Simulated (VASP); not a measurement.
# CuCl (F-43m) in VASP: single point with PBE+U

Aim: the single point of CuCl with PBE+U.

Everything below comes from runs of VASP 6.6.1. Logs are shortened: lines on timing, memory, paths and dates and some standing lists are left out, and cuts for length are marked.

**Experimental background.**

From a printed reference work, data compilation, for a bulk crystal of CuCl at 4.2 K: band gap 3.399 eV (direct).

The runs below are set against these values where they give the same quantity.

## 1. The cell of the first run

It takes space group F-43m (No. 216, cubic). The conventional cell has a = 5.406 Å, b = 5.406 Å, c = 5.406 Å, α = 90.00°, β = 90.00°, γ = 90.00°. Within 3.1 Å of Cu (site symmetry -43m) lie 4 Cl at 2.34 Å. Within 3.1 Å of Cl (site symmetry -43m) lie 4 Cu at 2.34 Å.

## 2. Single point, PBE+U, collinear spin

File INCAR:

```
SYSTEM = CuCl
PREC     = Accurate       ! precision mode
ENCUT    = 600            ! plane-wave cutoff, eV
EDIFF    = 1E-6           ! SCF threshold, eV
ISMEAR   = -1             ! smearing method
SIGMA    = 0.05           ! smearing width, eV
LREAL    = .False.        ! projectors in reciprocal space
LASPH    = .True.         ! aspherical terms in the spheres
NELM     = 200            ! most SCF steps
ALGO     = Normal         ! electronic algorithm
ISIF     = 2              ! what is computed and relaxed
LWAVE    = .False.        ! write WAVECAR
LCHARG   = .True.         ! write CHGCAR
ISPIN    = 2              ! spin polarisation
MAGMOM   = 1 1 0 0        ! initial moments
LORBIT   = 11             ! projections on sites
LMAXMIX  = 4              ! l up to which the mixer works
LDAU     = .True.         ! DFT+U
LDAUTYPE = 2            
LDAUL    = 2 -1           ! shell
LDAUU    = 2.6 0          ! U, eV
LDAUJ    = 0 0          
LDAUPRINT= 1            
GGA      = PE             ! functional
LELF     = .True.         ! ELF
LVHAR    = .True.       
NBANDS   = 30             ! bands
ISYM     = 0            
GGA_COMPAT= .False.
```

File KPOINTS:

```
Automatic mesh
0
Gamma
  7 7 4
  0 0 0
```

File POSCAR:

```
CuCl
1.0
    0.0000000000      2.7028500000      2.7028500000
    2.7028500000      0.0000000000      2.7028500000
    5.4057000000      5.4057000000      0.0000000000
Cu Cl
2 2
Direct
    0.0000000000      0.0000000000      0.0000000000
    0.0000000000      0.0000000000      0.5000000000
    0.7500000000      0.7500000000      0.3750000000
    0.7500000000      0.7500000000      0.8750000000
```

Potentials or basis: VASP PAW PBE potentials, release 64 (Cu, Cl).

The run is started by

```
> cat potpaw_PBE.64/Cu/POTCAR potpaw_PBE.64/Cl/POTCAR > POTCAR
> mpirun -np 1 vasp_std > vasp.out
```

OUTCAR:

```text
SYSTEM = CuCl
   PREC = Accurate
   ENCUT = 600
   EDIFF = 1E-6
   ISMEAR = -1
   LREAL = .False.
   LASPH = .True.
   NELM = 200
   ISIF = 2
   ISPIN = 2
   LORBIT = 11
   GGA = PE
   ISYM = 0

 ion  position               nearest neighbor table
   1  0.000  0.000  0.000-   4 2.34   4 2.34   4 2.34   3 2.34
   2  0.000  0.000  0.500-   3 2.34   3 2.34   3 2.34   4 2.34
   3  0.750  0.750  0.375-   2 2.34   2 2.34   2 2.34   1 2.34
   4  0.750  0.750  0.875-   1 2.34   1 2.34   1 2.34   2 2.34

IMPORTANT INFORMATION: All symmetrisations will be switched off!
NOSYMM: (Re-)initialisation of all symmetry stuff for point group C_1.

----------------------------------------------------------------------------------------

                                     Primitive cell

  volume of cell :      78.9816

  direct lattice vectors                    reciprocal lattice vectors
     0.000000000  2.702850000  2.702850000    -0.184989918  0.184989918  0.184989918
     2.702850000  0.000000000  2.702850000     0.184989918 -0.184989918  0.184989918
     5.405700000  5.405700000  0.000000000     0.092494959  0.092494959 -0.092494959

  length of vectors
     3.822407127  3.822407127  7.644814254     0.320411937  0.320411937  0.160205968

  position of ions in fractional coordinates (direct lattice)
     0.000000000  0.000000000  0.000000000
     0.000000000  0.000000000  0.500000000
     0.750000000  0.750000000  0.375000000
     0.750000000  0.750000000  0.875000000

  ion indices of the primitive-cell ions
   primitive index   ion index
                 1           1
                 2           2
                 3           3
                 4           4

----------------------------------------------------------------------------------------

 KPOINTS: Automatic mesh

Automatic generation of k-mesh.
 Grid dimensions read from file:
 generate k-points for:    7    7    4

 Generating k-lattice:

  Cartesian coordinates                     Fractional coordinates (reciprocal lattice)
    -0.026427131  0.026427131  0.026427131     0.142857143  0.000000000  0.000000000
     0.026427131 -0.026427131  0.026427131     0.000000000  0.142857143  0.000000000
     0.023123740  0.023123740 -0.023123740     0.000000000  0.000000000  0.250000000

  Length of vectors
     0.045773134  0.045773134  0.040051492

  Shift w.r.t. Gamma in fractional coordinates (k-lattice)
     0.000000000  0.000000000  0.000000000

 -----------------------------------------------------------------------------
|                                                                             |
|           W    W    AA    RRRRR   N    N  II  N    N   GGGG   !!!           |
|           W    W   A  A   R    R  NN   N  II  NN   N  G    G  !!!           |
|           W    W  A    A  R    R  N N  N  II  N N  N  G       !!!           |
|           W WW W  AAAAAA  RRRRR   N  N N  II  N  N N  G  GGG   !            |
|           WW  WW  A    A  R   R   N   NN  II  N   NN  G    G                |
|           W    W  A    A  R    R  N    N  II  N    N   GGGG   !!!           |
|                                                                             |
|     Your reciprocal lattice and k-lattice belong to different lattice       |
|     classes:                                                                |
|                                                                             |
|        The reciprocal lattice is rhombohedral (trigonal),                   |
|        whereas your k-lattice is base-centered monoclinic.                  |
|                                                                             |
|     Results are often still useful ...                                      |
[... 121 lines left out ...]
  o =  0.9448  v =  0.0000  0.0000 -0.0389 -0.0000  0.9992  0.0000  0.0000  0.0000  0.0000  0.0000      0.0000  0.0000  0.0000  0.0000  0.0000  0.0000  0.0000  0.0000  0.0000  0.0000
  o =  0.9448  v =  0.0000  0.0000 -0.9992  0.0000 -0.0389  0.0000  0.0000  0.0000  0.0000  0.0000      0.0000  0.0000  0.0000  0.0000  0.0000  0.0000  0.0000  0.0000  0.0000  0.0000
  o =  0.9448  v =  0.0000  0.0000  0.0000  0.0000  0.0000  0.0000  0.0000 -0.0104 -0.0000  0.9999      0.0000  0.0000  0.0000  0.0000  0.0000  0.0000  0.0000  0.0000  0.0000  0.0000
  o =  0.9448  v =  0.0000  0.0000  0.0000  0.0000  0.0000 -0.0000 -0.0000  0.9999 -0.0000  0.0104      0.0000  0.0000  0.0000  0.0000  0.0000  0.0000  0.0000  0.0000  0.0000  0.0000
  o =  0.9514  v =  0.5734 -0.5799  0.0000 -0.5787  0.0000  0.0000  0.0000  0.0000  0.0000  0.0000      0.0000  0.0000  0.0000  0.0000  0.0000  0.0000  0.0000  0.0000  0.0000  0.0000
  o =  0.9514  v =  0.8190  0.3873  0.0000  0.4234 -0.0000  0.0000  0.0000  0.0000  0.0000  0.0000      0.0000  0.0000  0.0000  0.0000  0.0000  0.0000  0.0000  0.0000  0.0000  0.0000
  o =  0.9514  v = -0.0214 -0.7167 -0.0000  0.6970  0.0000  0.0000  0.0000  0.0000  0.0000  0.0000      0.0000  0.0000  0.0000  0.0000  0.0000  0.0000  0.0000  0.0000  0.0000  0.0000
  o =  0.9514  v =  0.0000  0.0000  0.0000  0.0000  0.0000  0.5683 -0.5814  0.0000 -0.5822 -0.0000      0.0000  0.0000  0.0000  0.0000  0.0000  0.0000  0.0000  0.0000  0.0000  0.0000
  o =  0.9515  v =  0.0000  0.0000  0.0000  0.0000  0.0000  0.8224  0.4233  0.0000  0.3801 -0.0000      0.0000  0.0000  0.0000  0.0000  0.0000  0.0000  0.0000  0.0000  0.0000  0.0000
  o =  0.9515  v =  0.0000  0.0000  0.0000  0.0000  0.0000 -0.0255  0.6948 -0.0000 -0.7187 -0.0000      0.0000  0.0000  0.0000  0.0000  0.0000  0.0000  0.0000  0.0000  0.0000  0.0000

atom =   2  type =  1  l = 2

 onsite density matrix

spin component  1

  0.9514  0.0000  0.0000  0.0000 -0.0000
  0.0000  0.9514  0.0000 -0.0000 -0.0000
  0.0000  0.0000  0.9448  0.0000 -0.0000
  0.0000 -0.0000  0.0000  0.9514  0.0000
 -0.0000 -0.0000 -0.0000  0.0000  0.9448

spin component  2

  0.9514  0.0000  0.0000  0.0000  0.0000
  0.0000  0.9515  0.0000 -0.0000  0.0000
  0.0000  0.0000  0.9448  0.0000  0.0000
  0.0000 -0.0000  0.0000  0.9515 -0.0000
  0.0000  0.0000  0.0000 -0.0000  0.9448

 occupancies and eigenvectors

  o =  0.9448  v =  0.0000  0.0000  0.0099 -0.0000  1.0000  0.0000  0.0000  0.0000  0.0000  0.0000      0.0000  0.0000  0.0000  0.0000  0.0000  0.0000  0.0000  0.0000  0.0000  0.0000
  o =  0.9448  v = -0.0000 -0.0000  1.0000 -0.0000 -0.0099  0.0000  0.0000  0.0000  0.0000  0.0000      0.0000  0.0000  0.0000  0.0000  0.0000  0.0000  0.0000  0.0000  0.0000  0.0000
  o =  0.9448  v =  0.0000  0.0000  0.0000  0.0000  0.0000 -0.0000 -0.0000 -0.0086  0.0000  1.0000      0.0000  0.0000  0.0000  0.0000  0.0000  0.0000  0.0000  0.0000  0.0000  0.0000
  o =  0.9448  v =  0.0000  0.0000  0.0000  0.0000  0.0000  0.0000  0.0000 -1.0000  0.0000 -0.0086      0.0000  0.0000  0.0000  0.0000  0.0000  0.0000  0.0000  0.0000  0.0000  0.0000
  o =  0.9514  v =  0.5686 -0.5825  0.0000 -0.5809  0.0000  0.0000  0.0000  0.0000  0.0000  0.0000      0.0000  0.0000  0.0000  0.0000  0.0000  0.0000  0.0000  0.0000  0.0000  0.0000
  o =  0.9514  v = -0.8226 -0.3988 -0.0001 -0.4053  0.0000  0.0000  0.0000  0.0000  0.0000  0.0000      0.0000  0.0000  0.0000  0.0000  0.0000  0.0000  0.0000  0.0000  0.0000  0.0000
  o =  0.9514  v =  0.0044  0.7083  0.0000 -0.7059 -0.0000  0.0000  0.0000  0.0000  0.0000  0.0000      0.0000  0.0000  0.0000  0.0000  0.0000  0.0000  0.0000  0.0000  0.0000  0.0000
  o =  0.9514  v =  0.0000  0.0000  0.0000  0.0000  0.0000  0.5718 -0.5789  0.0000 -0.5812 -0.0000      0.0000  0.0000  0.0000  0.0000  0.0000  0.0000  0.0000  0.0000  0.0000  0.0000
  o =  0.9515  v =  0.0000  0.0000  0.0000  0.0000  0.0000  0.8203  0.3972  0.0000  0.4114  0.0000      0.0000  0.0000  0.0000  0.0000  0.0000  0.0000  0.0000  0.0000  0.0000  0.0000
  o =  0.9515  v =  0.0000  0.0000  0.0000  0.0000  0.0000 -0.0073 -0.7121  0.0000  0.7021 -0.0000      0.0000  0.0000  0.0000  0.0000  0.0000  0.0000  0.0000  0.0000  0.0000  0.0000

 number of electron      36.0000016 magnetization      -0.0000281

 Free energy of the ion-electron system (eV)
  ---------------------------------------------------
  ext. energy  EPLUGINS =         0.00000000
  ---------------------------------------------------
  free energy    TOTEN  =       -11.32950879 eV

  energy without entropy =      -11.32950834  energy(sigma->0) =      -11.32950857

 E-fermi :   4.0290     XC(G=0):  -9.3824

 val. band max:        3.4234017331   @ k =   0.0000   0.0000   0.0000
 cond. band min:       4.5422739843   @ k =   0.0000   0.0000   0.0000
 fundamental gap:      1.1188722512
 Fermi energy:         4.0290287605

 spin component 1

 k-point     1 :       0.0000    0.0000    0.0000
  band No.  band energies     occupation
      1     -13.1204      1.00000
      2     -12.6815      1.00000
      3      -2.6997      1.00000
      4      -1.2248      1.00000
      5      -1.2248      1.00000
      6      -1.2247      1.00000
[... 1577 lines left out ...]
     29      16.3930      0.00000
     30      16.9032      0.00000

 [... further k-points ...]
[... 5 lines left out ...]
  --------------------------------------------------------------------------------------
  -------------------------------------------------------------------------------------
  Total        0.4637630      0.4637663      0.4637175     -0.0002051      0.0002763      0.0002735
  in kB        9.4076431      9.4077096      9.4067206     -0.0041611      0.0056045      0.0055475
  external PRESSURE =       9.4073578 kB  Pullay stress =       0.0000000 kB

 VOLUME and BASIS-vectors are now :
 -----------------------------------------------------------------------------
  energy-cutoff  :      600.00
  volume of cell :       78.98
      direct lattice vectors                 reciprocal lattice vectors
     0.000000000  2.702850000  2.702850000    -0.184989918  0.184989918  0.184989918
     2.702850000  0.000000000  2.702850000     0.184989918 -0.184989918  0.184989918
     5.405700000  5.405700000  0.000000000     0.092494959  0.092494959 -0.092494959

 POSITION                                       TOTAL-FORCE (eV/Angst)
 -----------------------------------------------------------------------------------
      0.00000      0.00000      0.00000         0.000060      0.000060     -0.000041
      2.70285      2.70285      0.00000         0.000060      0.000060     -0.000040
      4.05428      4.05428      4.05428        -0.000087     -0.000088      0.000068
      6.75713      6.75713      4.05428        -0.000033     -0.000032      0.000013
 -----------------------------------------------------------------------------------
    total drift:                                0.000008      0.000010     -0.000014

  FREE ENERGIE OF THE ION-ELECTRON SYSTEM (eV)
  ---------------------------------------------------
  free  energy   TOTEN  =       -11.3295087921 eV

  energy  without entropy=      -11.3295083379  energy(sigma->0) =      -11.32950857

 total charge

# of ion       s       p       d       tot
------------------------------------------
    1        0.267   0.249   9.465   9.981
    2        0.267   0.249   9.465   9.981
    3        1.586   3.513   0.000   5.099
    4        1.586   3.513   0.000   5.099
--------------------------------------------------
tot          3.707   7.523  18.930  30.160

 magnetization (x)

# of ion       s       p       d       tot
------------------------------------------
    1        0.000   0.000   0.000   0.000
    2        0.000   0.000   0.000   0.000
    3        0.000   0.000   0.000   0.000
    4        0.000   0.000   0.000   0.000
--------------------------------------------------
tot          0.000   0.000   0.000   0.000
```

Wall time 10 min (1 thread of Intel Xeon Platinum 8488C (Sapphire Rapids), shared host); peak memory 0.56 GiB.

Results:

| Item | Value |
| --- | --- |
| Free energy | -11.3295 eV |
| Pressure | 0.9 GPa |
| Band gap on the k mesh | 1.12 eV |
| Net moment | 0.00 μB per cell |
| Valence electrons inside the program's atomic spheres | Cu 9.98; Cl 5.10 |

Levels at points of the mesh, in eV from the valence-band top:
Spin up:
| k point | band 15 | band 16 | band 17 | band 18 | band 19 | band 20 | band 21 | band 22 |
| --- | --- | --- | --- | --- | --- | --- | --- | --- |
| (0.00, 0.00, 0.00) | -0.59 | 0.00 | 0.00 | 0.00 | 1.12 | 3.47 | 7.31 | 7.31 |
| (0.00, 0.00, 0.50) | -0.27 | -0.27 | -0.27 | -0.27 | 2.78 | 2.78 | 6.60 | 6.60 |
Spin down:
| k point | band 15 | band 16 | band 17 | band 18 | band 19 | band 20 | band 21 | band 22 |
| --- | --- | --- | --- | --- | --- | --- | --- | --- |
| (0.00, 0.00, 0.00) | -0.59 | 0.00 | 0.00 | 0.00 | 1.12 | 3.47 | 7.31 | 7.31 |
| (0.00, 0.00, 0.50) | -0.27 | -0.27 | -0.27 | -0.27 | 2.78 | 2.78 | 6.60 | 6.60 |

Eigenvalues of the final occupation matrices:
```csv
site,spin,trace,eigenvalues
site 1 d,1,4.74,0.94 0.94 0.95 0.95 0.95
site 1 d,2,4.74,0.94 0.94 0.95 0.95 0.95
site 2 d,1,4.74,0.94 0.94 0.95 0.95 0.95
site 2 d,2,4.74,0.94 0.94 0.95 0.95 0.95
```

## 3. How close it comes

Step 2. A measured gap of CuCl is 3.399 eV (direct; 4.2 K; a printed reference work, data compilation); the calculated 1.12 eV misses it by -2.28 eV. So large a miss can be the level of theory's own, or it may mean another phase, state or a wrong row. The value is that of PBE+U, without temperature or zero-point motion.
